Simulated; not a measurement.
CsBr: a film clamped to a substrate

Method: DFT LDA, scalar-relativistic, plane waves, PAW. Cutoff 420 eV, Γ-centred 6×6×6 k-points, Gaussian smearing of 0.05 eV. No spin polarisation. Energies are free energies at this smearing, counted from the undisturbed cell; pressure is positive in compression.

Zero of the scan (relaxed at this level):

```xyz
2
Lattice="4.1390 0.0000 0.0000 0.0000 4.1390 0.0000 0.0000 0.0000 4.1390" Properties=species:S:1:pos:R:3 pbc="T T T"
Cs    0.0000    0.0000    0.0000
Br    2.0695    2.0695    2.0695
```

The cell (2 atoms, V0 = 70.91 Å³) is strained by p along both x and y and by q along z, fractional coordinates fixed. τp = (1/V0) ∂E/∂p = (σxx + σyy)(1 + p)(1 + q) and τq = (1/V0) ∂E/∂q = σzz(1 + p)², with tension positive.

| p | q | ΔE (meV/atom) | τp (GPa) | τq (GPa) |
| --- | --- | --- | --- | --- |
| 0.000 | 0.000 | 0.00 | -0.02 | -0.01 |
| -0.015 | 0.000 | 2.67 | -1.62 | -0.45 |
| 0.015 | 0.000 | 2.34 | 1.40 | 0.35 |
| 0.000 | -0.015 | 0.97 | -0.44 | -0.58 |
| 0.000 | 0.015 | 0.87 | 0.36 | 0.52 |

Get the second derivatives of the energy density.

Central differences give A = ∂τp/∂p = 101 GPa (C11 + C22 + 2 C12), C = ∂τq/∂q = 37 GPa (C33) and the cross term B = ∂τq/∂p = 26.8 GPa (C13 + C23); ∂τp/∂q = 26.7 GPa must equal B, and any difference shows higher-order terms. The ions are clamped. In a cubic crystal C11 = C = 37, C12 = B/2 = 13.4 GPa and A should be 2(C11 + C12) = 101 GPa; the bulk modulus is (C11 + 2 C12)/3 = 21.2 GPa.

A film of this crystal grows with z along the normal on a substrate that imposes p. How does its thickness respond, and what does the misfit cost?

Count p and q from the stress-free cell. A free surface needs τq = 0, so q = −(B/C) p = -0.73 p. The energy density left is (A − B²/C) p²/2 = M p², with the biaxial modulus M = 41 GPa; a misfit of 1 % costs 0.90 meV/atom, against 1.11 meV/atom if the thickness were held.

At p = 0.030 the energies along q are 8.2 (q = -0.030), 7.8 (q = -0.015), 9.1 (q = 0.000), 12.1 (q = 0.015), 16.6 (q = 0.030) meV/atom.

Does the linear rule hold at this misfit?

A parabola through the lowest point and its neighbours has its minimum at q = -0.019, 7.7 meV/atom. With the stress left in the starting cell, τp0 and τq0, linear elasticity gives q = −(τq0 + Bp)/C = -0.022 and E = V0(τp0 p + τq0 q + Ap²/2 + Bpq + Cq²/2)/N = 8.0 meV/atom. The two agree within a tenth in energy.

Run times: 25 of the runs behind this (LDA single point; inputs of 2 atoms) took 1.9 to 4.4 s of wall time each (median 3.1 s), on one thread (processor not recorded). The program was a development build.
